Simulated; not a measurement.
# Relaxation of HfZn2

Theory: DFT PBEsol, scalar-relativistic, plane waves, PAW. (420 eV cutoff, 8×8×8 k-mesh, Gaussian smearing of 0.10 eV, no spin polarisation)

What was changed: biaxial strain in the a-b plane, c and atoms relaxed: +3.0 %.

Spin–orbit coupling is left out, which can shift energies with elements as heavy as these.

Command:

```bash
dft run input.yaml --threads 1 --pin off --max-ram 2560MiB --backend cpu --events-out ev --progress --plain --runs-dir out
```

Input:

```yaml
crystal:
  lattice:
    - [0.0, 3.7250169458, 3.7250169458]
    - [3.7250169458, 0.0, 3.7250169458]
    - [3.609288264, 3.609288264, 0.1157286818]
  atoms:
    - { symbol: Hf, position: [0.5001173673, 0.5001173673, 0.499647898] }
    - { symbol: Hf, position: [0.7498826327, 0.7498826327, 0.750352102] }
    - { symbol: Zn, position: [0.125, 0.125, 0.125] }
    - { symbol: Zn, position: [0.625, 0.125, 0.125] }
    - { symbol: Zn, position: [0.125, 0.125, 0.625] }
    - { symbol: Zn, position: [0.125, 0.625, 0.125] }
basis:
  ecutwfc: 420
kpoints:
  mp_grid: { grid: [8, 8, 8] }
hamiltonian:
  xc: pbesol
scf:
  occupations: { method: gaussian, width: 0.1 }
output:
  forces: true
  stress: true
  eigenvalues: true
relax:
  adjacent_minimum: "off"
  f_tol: 0.008
  max_steps: 40
  cell: { stress_tol: 0.015, fix: [a, b, gamma] }
```

F is the free energy. Steps run on the plane waves of an earlier cell, but the last one, and at times one on the way, on a freshly chosen basis, so a repeated geometry can differ a little in energy. The held parts of the cell keep their stress, so P needn't end at zero.

Steps:

| step | F − F(1) (eV) | largest force component (eV/Å) | V (Å³/atom) | P (GPa) |
| --- | --- | --- | --- | --- |
| 1 | 0.0000 | 0.003 | 16.426 | -4.49 |
| 2 | -0.0015 | 0.009 | 16.352 | -3.98 |
| 3 | -0.0015 | 0.010 | 16.350 | -3.96 |
| 4 | -0.0015 | 0.000 | 16.352 | -3.98 |
| 5 | -0.0013 | 0.000 | 16.352 | -3.98 |

Relaxed structure:

```cif
data_structure
_symmetry_space_group_name_H-M 'P 1'
_symmetry_Int_Tables_number 1
_cell_length_a 5.2680
_cell_length_b 5.2680
_cell_length_c 5.0907
_cell_angle_alpha 58.841
_cell_angle_beta 58.841
_cell_angle_gamma 60.000
_cell_volume 98.11
loop_
_atom_site_label
_atom_site_type_symbol
_atom_site_fract_x
_atom_site_fract_y
_atom_site_fract_z
_atom_site_occupancy
Hf1 Hf 0.50022 0.50022 0.49935 1
Hf2 Hf 0.74978 0.74978 0.75065 1
Zn1 Zn 0.12500 0.12500 0.12500 1
Zn2 Zn 0.62500 0.12500 0.12500 1
Zn3 Zn 0.12500 0.12500 0.62500 1
Zn4 Zn 0.12500 0.62500 0.12500 1
```

Symmetry: R-3m, No. 166, trigonal system. Conventional cell: a = 5.268 Å, b = 5.268 Å, c = 12.247 Å, α = 90.00°, β = 90.00°, γ = 120.00°. Hf (site symmetry 3m) has 12 Zn at 2.97 to 3.08 Å and 4 Hf at 3.06 to 3.21 Å as nearest neighbours. Zn (site symmetry 2/m) is surrounded by 6 Zn at 2.55 to 2.63 Å. Zn (site symmetry -3m) has 6 Zn at 2.55 Å as nearest neighbours.

The run converged. The run took 2.1 min on 1 thread of Intel(R) Xeon(R) Platinum 8488C (Sapphire Rapids) (shared host), peak memory 0.62 GiB.